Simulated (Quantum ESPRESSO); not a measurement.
**ZrO2: Hubbard U from linear response under several settings**

```
Zr O
1.0
     0.00000    2.54507    2.54507
     2.54507    0.00000    2.54507
     2.54507    2.54507    0.00000
Zr O
1 2
Direct
  0.00000 0.00000 0.00000
  0.75000 0.75000 0.75000
  0.25000 0.25000 0.25000
```

Measurements of this composition are mostly on another form, of space group No. 14.

All runs used Quantum ESPRESSO 7.5; potentials PseudoDojo 0.4.1 SR PBE standard; k mesh 6 × 6 × 6; given cell; no spin polarisation; cutoff 1143 eV; occupations smeared at first, fixed for the response.

```csv
level,projectors,U typed (eV),q mesh,with V,state,U computed (eV)
PBE+U,ortho-atomic,4.0,1 × 1 × 1,no,insulator,Zr 2.9
PBE+U,ortho-atomic,4.0,2 × 2 × 2,no,insulator,Zr 2.7
PBE+U,ortho-atomic,4.0,3 × 3 × 3,no,insulator,?
```

**Question.** What stands in the row left open?

**Answer.** U computed Zr 2.7 eV.

Caveats: the computed U isn't converged in cell size (some runs).

Run times: 3 timed runs behind this (inputs of 3 atoms) took 53 s to 10 min of wall time each, on one thread of Arm Neoverse V2. The hosts were shared with other jobs.
